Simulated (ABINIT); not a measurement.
# AlAs (F-43m) in ABINIT: a series of runs

Aim: see how the results for AlAs move with the level of theory and the settings. Levels: LDA, PBE. Tasks: single point.

Everything below comes from runs of ABINIT 10.8.3 (patched build). Logs are shortened: lines on timing, memory, paths and dates and some standing lists are left out, and cuts for length are marked. The log counts tension as positive stress, the text compression.

## (1) The structure

Symmetry: F-43m, No. 216, cubic system. Conventional cell: a = 5.661 Å, b = 5.661 Å, c = 5.661 Å, α = 90.00°, β = 90.00°, γ = 90.00°. As (site symmetry -43m) is surrounded by 4 Al at 2.45 Å. Al (site symmetry -43m) is surrounded by 4 As at 2.45 Å.

## (2) Single point, LDA

File run.abi:

```
# Pseudopotentials
pp_dirpath "./"
pseudos "As.upf, Al.upf"

# Structure
acell 7.5641769609 7.5641769609 7.5641769609
rprim
     0.0000000000     0.7071067812     0.7071067812
     0.7071067812     0.0000000000     0.7071067812
     0.7071067812     0.7071067812     0.0000000000
ntypat 2
znucl 33 13
natom 2
typat 1 2
xred
     0.7500000000     0.7500000000     0.7500000000
     0.0000000000     0.0000000000     0.0000000000

# Plane-wave basis
ecut 34.0

# k points
kptopt 1
ngkpt 6 6 6
nshiftk 1
shiftk 0.0 0.0 0.0

# Exchange and correlation
ixc 7

# Bands and occupations
nband 13
occopt 3
tsmear 0.05 eV

# SCF cycle
nstep 100
tolvrs 1.0e-10

# Output
iomode 3
prtwf 0
prtden 0
prteig 0
prtebands 0
enunit 2
prtvol 2
```

Potentials or basis: PseudoDojo NC SR LDA v0.4.1 standard.

Launch:

```console
> abinit run.abi > log 2>&1
```

run.abo:

```text
.Version 10.8.3 of ABINIT
 Symmetries : space group F-4 3 m (#216); Bravais cF (face-center cubic)
================================================================================
 Values of the parameters that define the memory need of the present run
     intxc =       0    ionmov =       0      iscf =       7    lmnmax =       6
     lnmax =       6     mgfft =      40  mpssoang =       3    mqgrid =    3001
     natom =       2  nloc_mem =       1    nspden =       1   nspinor =       1
    nsppol =       1      nsym =      24    n1xccc =    2501    ntypat =       2
    occopt =       3   xclevel =       1
       mpw =        2909          nfft =       64000          nkpt =          16
================================================================================
================================================================================

--------------------------------------------------------------------------------
------------- Echo of variables that govern the present computation ------------
--------------------------------------------------------------------------------
 -outvars: echo values of preprocessed input variables --------
            acell      7.5641769609E+00  7.5641769609E+00  7.5641769609E+00 Bohr
              amu      7.49215900E+01  2.69815390E+01
             ecut      3.40000000E+01 Hartree
           enunit           2
              ixc           7
         kptrlatt        6    0    0      0    6    0      0    0    6
          kptrlen      4.53850618E+01
            natom           2
            nband          13
            ngfft          40      40      40
             nkpt          16
            nstep         100
             nsym          24
           ntypat           2
           occopt           3
           prtden           0
        prtebands           0
           prteig           0
           prtvol           2
            prtwf           0
            rprim      0.0000000000E+00  7.0710678120E-01  7.0710678120E-01
                       7.0710678120E-01  0.0000000000E+00  7.0710678120E-01
                       7.0710678120E-01  7.0710678120E-01  0.0000000000E+00
          spgroup         216
           tolvrs      1.00000000E-10
           tsmear      1.83746611E-03 Hartree
            typat      1  2
           xangst      4.2455999972E+00  4.2455999972E+00  4.2455999972E+00
                       0.0000000000E+00  0.0000000000E+00  0.0000000000E+00
            xcart      8.0230212349E+00  8.0230212349E+00  8.0230212349E+00
                       0.0000000000E+00  0.0000000000E+00  0.0000000000E+00
             xred      7.5000000000E-01  7.5000000000E-01  7.5000000000E-01
                       0.0000000000E+00  0.0000000000E+00  0.0000000000E+00
            znucl       33.00000   13.00000

================================================================================

 chkinp: Checking input parameters for consistency.

================================================================================
== DATASET  1 ==================================================================

--- !DatasetInfo
iteration_state: {dtset: 1, }
dimensions: {natom: 2, nkpt: 16, mband: 13, nsppol: 1, nspinor: 1, nspden: 1, mpw: 2909, }
cutoff_energies: {ecut:  34.0, pawecutdg:  -1.0, }
electrons: {nelect:   1.80000000E+01, charge:   0.00000000E+00, occopt:   3.00000000E+00, tsmear:   1.83746611E-03, }
meta: {optdriver: 0, ionmov: 0, optcell: 0, iscf: 7, paral_kgb: 0, }
...

 Exchange-correlation functional for the present dataset will be:
  LDA: Perdew-Wang 92 LSD fit to Ceperley-Alder data - ixc=7
  J.P.Perdew and Y.Wang, PRB 45, 13244 (1992)

 Real(R)+Recip(G) space primitive vectors, cartesian coordinates (Bohr,Bohr^-1):
 R(1)=  0.0000000  5.3486808  5.3486808  G(1)= -0.0934810  0.0934810  0.0934810
 R(2)=  5.3486808  0.0000000  5.3486808  G(2)=  0.0934810 -0.0934810  0.0934810
 R(3)=  5.3486808  5.3486808  0.0000000  G(3)=  0.0934810  0.0934810 -0.0934810
 Unit cell volume ucvol=  3.0603426E+02 bohr^3
 Angles (23,13,12)=  6.00000000E+01  6.00000000E+01  6.00000000E+01 degrees

 getcut: wavevector=  0.0000  0.0000  0.0000  ngfft=  40  40  40
         ecut(hartree)=     34.000   => boxcut(ratio)=   2.01462

--- Pseudopotential description ------------------------------------------------
[... 143 lines left out ...]
 frms,max,avg= 3.8726454E-29 6.0672693E-29   0.000E+00  0.000E+00  0.000E+00 e/A
 length scales=  7.564176960900  7.564176960900  7.564176960900 bohr
              =  4.002790064230  4.002790064230  4.002790064230 angstroms
 Fermi (or HOMO) energy (hartree) =   0.16115   Average Vxc (hartree)=  -0.35131
 Eigenvalues (hartree) for nkpt=  16  k points:
 kpt#   1, nband= 13, wtk=  0.00463, kpt=  0.0000  0.0000  0.0000 (reduced coord)
  -1.13540   -1.13540   -1.13540   -1.13497   -1.13497   -0.30167    0.13630    0.13630
   0.13630    0.20372    0.29299    0.29299    0.29299
      occupation numbers for kpt#   1
   2.00000    2.00000    2.00000    2.00000    2.00000    2.00000    2.00000    2.00000
   2.00000    0.00000    0.00000    0.00000    0.00000
 kpt#   2, nband= 13, wtk=  0.03704, kpt=  0.1667  0.0000  0.0000 (reduced coord)
  -1.13542   -1.13531   -1.13531   -1.13490   -1.13490   -0.29189    0.05789    0.12665
   0.12665    0.23483    0.30895    0.30895    0.32353
      occupation numbers for kpt#   2
   2.00000    2.00000    2.00000    2.00000    2.00000    2.00000    2.00000    2.00000
   2.00000    0.00000    0.00000    0.00000    0.00000
 kpt#   3, nband= 13, wtk=  0.03704, kpt=  0.3333  0.0000  0.0000 (reduced coord)
  -1.13540   -1.13539   -1.13539   -1.13500   -1.13500   -0.26720   -0.02982    0.11197
   0.11197    0.21855    0.31410    0.31410    0.40655
      occupation numbers for kpt#   3
   2.00000    2.00000    2.00000    2.00000    2.00000    2.00000    2.00000    2.00000
[... 64 lines left out ...]
      occupation numbers for kpt#  14
   2.00000    2.00000    2.00000    2.00000    2.00000    2.00000    2.00000    2.00000
   2.00000    0.00000    0.00000    0.00000    0.00000
 kpt#  15, nband= 13, wtk=  0.11111, kpt= -0.3333  0.3333  0.1667 (reduced coord)
  -1.13541   -1.13540   -1.13538   -1.13498   -1.13495   -0.23517   -0.05246    0.01907
   0.06159    0.27844    0.30190    0.38012    0.40619
      occupation numbers for kpt#  15
   2.00000    2.00000    2.00000    2.00000    2.00000    2.00000    2.00000    2.00000
   2.00000    0.00000    0.00000    0.00000    0.00000
 kpt#  16, nband= 13, wtk=  0.05556, kpt= -0.3333  0.5000  0.1667 (reduced coord)
  -1.13537   -1.13535   -1.13531   -1.13491   -1.13481   -0.22939   -0.05491    0.02796
   0.03712    0.25020    0.28495    0.39506    0.42138
      occupation numbers for kpt#  16
   2.00000    2.00000    2.00000    2.00000    2.00000    2.00000    2.00000    2.00000
   2.00000    0.00000    0.00000    0.00000    0.00000
 Fermi (or HOMO) energy (eV) =   4.38506   Average Vxc (eV)=  -9.55968
 Eigenvalues (   eV  ) for nkpt=  16  k points:
 kpt#   1, nband= 13, wtk=  0.00463, kpt=  0.0000  0.0000  0.0000 (reduced coord)
 -30.89575  -30.89575  -30.89575  -30.88416  -30.88416   -8.20875    3.70880    3.70880
   3.70880    5.54355    7.97257    7.97257    7.97257
 kpt#   2, nband= 13, wtk=  0.03704, kpt=  0.1667  0.0000  0.0000 (reduced coord)
 -30.89632  -30.89344  -30.89344  -30.88207  -30.88207   -7.94268    1.57526    3.44631
   3.44631    6.38999    8.40700    8.40700    8.80363
 kpt#   3, nband= 13, wtk=  0.03704, kpt=  0.3333  0.0000  0.0000 (reduced coord)
 -30.89587  -30.89566  -30.89566  -30.88484  -30.88484   -7.27087   -0.81142    3.04699
   3.04699    5.94704    8.54702    8.54702   11.06277
 kpt#   4, nband= 13, wtk=  0.01852, kpt=  0.5000  0.0000  0.0000 (reduced coord)
 -30.89688  -30.89688  -30.89613  -30.88640  -30.88640   -6.80502   -1.88166    2.88594
   2.88594    5.71915    8.36670    8.36670   11.30920
 kpt#   5, nband= 13, wtk=  0.02778, kpt=  0.1667  0.1667  0.0000 (reduced coord)
 -30.89425  -30.89403  -30.89403  -30.88536  -30.87957   -7.85283    1.65623    2.92542
   2.92542    6.93763    7.49516    9.29457    9.29457
 kpt#   6, nband= 13, wtk=  0.11111, kpt=  0.3333  0.1667  0.0000 (reduced coord)
 -30.89690  -30.89553  -30.89481  -30.88502  -30.88446   -7.30481   -0.16855    2.26947
[... 16 lines left out ...]
 kpt#  12, nband= 13, wtk=  0.05556, kpt= -0.3333  0.3333  0.0000 (reduced coord)
 -30.89604  -30.89529  -30.89454  -30.88497  -30.88312   -6.39958   -1.35797    0.16779
   2.17472    6.22369    9.96333   10.97275   11.21760
 kpt#  13, nband= 13, wtk=  0.01389, kpt=  0.5000  0.5000  0.0000 (reduced coord)
 -30.89851  -30.89851  -30.89491  -30.88586  -30.88145   -6.26545   -1.73415    1.53625
   1.53625    5.05972    5.92194   13.90573   13.90573
 kpt#  14, nband= 13, wtk=  0.11111, kpt=  0.5000  0.3333  0.1667 (reduced coord)
 -30.89737  -30.89551  -30.89396  -30.88448  -30.88214   -6.75256   -0.95408    0.97616
   2.05727    7.31138    8.17308    8.79726   11.56774
 kpt#  15, nband= 13, wtk=  0.11111, kpt= -0.3333  0.3333  0.1667 (reduced coord)
 -30.89605  -30.89577  -30.89515  -30.88445  -30.88362   -6.39918   -1.42739    0.51891
   1.67608    7.57664    8.21517   10.34347   11.05312
 kpt#  16, nband= 13, wtk=  0.05556, kpt= -0.3333  0.5000  0.1667 (reduced coord)
 -30.89508  -30.89438  -30.89326  -30.88259  -30.87982   -6.24199   -1.49420    0.76080
   1.01006    6.80836    7.75387   10.75019   11.46623
 Total charge density [el/Bohr^3]
)     Maximum=    2.3952E+00  at reduced coord.    0.7250    0.7500    0.8500
)Next maximum=    2.3952E+00  at reduced coord.    0.6750    0.7500    0.8500
)     Minimum=    3.2716E-04  at reduced coord.    0.7500    0.7500    0.7500
)Next minimum=    1.3936E-03  at reduced coord.    0.0000    0.0000    0.0000
   Integrated=    1.8000E+01

--- !EnergyTerms
iteration_state     : {dtset: 1, }
comment             : Components of total free energy in Hartree
kinetic             :  7.68045995642277E+01
hartree             :  3.74650109307922E+01
xc                  : -2.44878598229593E+01
Ewald energy        : -5.35193630206921E+01
psp_core            :  1.68362112673143E+00
local_psp           : -9.59838251573902E+01
non_local_psp       : -5.03263359392058E+01
internal            : -1.08364152318496E+02
'-kT*entropy'       : -2.05656689848391E-09
total_energy        : -1.08364152320553E+02
total_energy_eV     : -2.94873880401287E+03
band_energy         : -1.16408664707484E+01
...

 Cartesian components of stress tensor (hartree/bohr^3)
  sigma(1 1)=  3.94379919E-04  sigma(3 2)=  0.00000000E+00
  sigma(2 2)=  3.94379919E-04  sigma(3 1)=  0.00000000E+00
  sigma(3 3)=  3.94379919E-04  sigma(2 1)=  0.00000000E+00

-Cartesian components of stress tensor (GPa)         [Pressure= -1.1603E+01 GPa]
- sigma(1 1)=  1.16030578E+01  sigma(3 2)=  0.00000000E+00
- sigma(2 2)=  1.16030578E+01  sigma(3 1)=  0.00000000E+00
- sigma(3 3)=  1.16030578E+01  sigma(2 1)=  0.00000000E+00

== END DATASET(S) ==============================================================
================================================================================

 -outvars: echo values of variables after computation  --------
            acell      7.5641769609E+00  7.5641769609E+00  7.5641769609E+00 Bohr
           etotal     -1.0836415232E+02
            fcart      3.9329867496E-31  3.9329867496E-31 -1.1798960249E-30
                      -3.9329867496E-31 -3.9329867496E-31  1.1798960249E-30
            rprim      0.0000000000E+00  7.0710678120E-01  7.0710678120E-01
                       7.0710678120E-01  0.0000000000E+00  7.0710678120E-01
                       7.0710678120E-01  7.0710678120E-01  0.0000000000E+00
           strten      3.9437991856E-04  3.9437991856E-04  3.9437991856E-04
                       0.0000000000E+00  0.0000000000E+00  0.0000000000E+00
           xangst      4.2455999972E+00  4.2455999972E+00  4.2455999972E+00
                       0.0000000000E+00  0.0000000000E+00  0.0000000000E+00
             xred      7.5000000000E-01  7.5000000000E-01  7.5000000000E-01
                       0.0000000000E+00  0.0000000000E+00  0.0000000000E+00
 Calculation completed.
```

Wall time 20 s (1 thread of Intel Xeon at 2.70GHz, shared host); peak memory 0.07 GiB.

What came out:

| Quantity | Value |
| --- | --- |
| Free energy | -2948.7388 eV |
| Band gap on the k mesh | 1.35 eV, indirect (least direct gap 1.83 eV) |
| Valence electrons inside the program's atomic spheres | As 12.44; Al 0.90 |

Caveat: the cutoff is too short for stress, so the log's stress isn't used. A k mesh can miss the band edges.

## (3) Single point, LDA

File run.abi:

```
pp_dirpath "./"
pseudos "As.upf, Al.upf"

acell 3*1.0
rprim
     0.0000000000     5.3486808231     5.3486808231
     5.3486808231     0.0000000000     5.3486808231
     5.3486808231     5.3486808231     0.0000000000
ntypat 2
znucl 33 13
natom 2
typat 1 2
xred
     0.7500000000     0.7500000000     0.7500000000
     0.0000000000     0.0000000000     0.0000000000

ecut 925.187132 eV

kptopt 1
ngkpt 6 6 6
nshiftk 1
shiftk 0.0 0.0 0.0

ixc 7

nband 13
occopt 3
tsmear 0.05 eV

nstep 100
tolvrs 1.0e-10

iomode 3
prtwf 0
prtden 0
prteig 0
prtebands 0
```

Potentials or basis: PseudoDojo NC SR LDA v0.4.1 standard.

Launch:

```console
> abinit run.abi > log 2>&1
```

Run time: 19 s. Hardware: 1 thread of Arm Neoverse V1, shared host; peak memory 0.07 GiB.

The run converged. Its results:

| Item | Value |
| --- | --- |
| Free energy | -2948.7388 eV |
| Band gap on the k mesh | 1.35 eV, indirect (least direct gap 1.83 eV) |
| Valence electrons inside the program's atomic spheres | As 12.44; Al 0.90 |

Levels at points of the mesh, in eV from the valence-band top:
| k point | band 5 | band 6 | band 7 | band 8 | band 9 | band 10 | band 11 | band 12 | band 13 |
| --- | --- | --- | --- | --- | --- | --- | --- | --- | --- |
| (0.00, 0.00, 0.00) | -34.59 | -11.92 | 0.00 | 0.00 | 0.00 | 1.83 | 4.26 | 4.26 | 4.26 |
| (0.50, 0.00, 0.00) | -34.60 | -10.51 | -5.59 | -0.82 | -0.82 | 2.01 | 4.66 | 4.66 | 7.60 |
| (0.50, 0.50, 0.00) | -34.59 | -9.97 | -5.44 | -2.17 | -2.17 | 1.35 | 2.21 | 10.20 | 10.20 |

Caveat: the cutoff is too short for stress, so the log's stress isn't used. A k mesh can miss the band edges.

## (4) Single point, PBE

File run.abi:

```
# Pseudopotentials
pp_dirpath "./"
pseudos "As.upf, Al.upf"

# Structure
acell 3*1.0 Angstrom
rprim
     0.0000000000     2.8304000000     2.8304000000
     2.8304000000     0.0000000000     2.8304000000
     2.8304000000     2.8304000000     0.0000000000
ntypat 2
znucl 33 13
natom 2
typat 1 2
xcart
     8.0230212347     8.0230212347     8.0230212347
     0.0000000000     0.0000000000     0.0000000000

# Plane-wave basis
ecut 42.0

# k points
kptopt 1
ngkpt 6 6 6
nshiftk 1
shiftk 0.0 0.0 0.0

# Exchange and correlation
ixc 11

# Bands and occupations
nband 13
occopt 3
tsmear 0.00183747

# SCF cycle
nstep 100
tolvrs 1.0e-10

# Output
iomode 3
prtwf 0
prteig 0
prtebands 0
enunit 2
prtvol 2
prtden 1
prtvha 1
prtvclmb 1
prtpot 1
prtelf 1
```

Potentials or basis: PseudoDojo NC SR PBE v0.5 standard.

Launch:

```console
> abinit run.abi > log 2>&1
```

Wall time 32 s (1 thread of Arm Neoverse V1, shared host); peak memory 0.1 GiB.

It converged, with:

```yaml
Free_energy: -2950.2430 eV
Pressure: 2.6 GPa
Band_gap_on_the_k_mesh: 1.44 eV, indirect (least direct gap 2.05 eV)
Valence_electrons_inside_the_program's_atomic_spheres: As 12.43; Al 0.89
```

Levels at points of the mesh, in eV from the valence-band top:
```
           k point  band 7  band 8  band 9  band 10  band 11  band 12
(0.00, 0.00, 0.00)    0.00    0.00    0.00     2.05     4.29     4.29
(0.50, 0.00, 0.00)   -5.57   -0.82   -0.82     2.14     4.69     4.69
(0.50, 0.50, 0.00)   -5.43   -2.17   -2.17     1.44     2.30    10.33
```
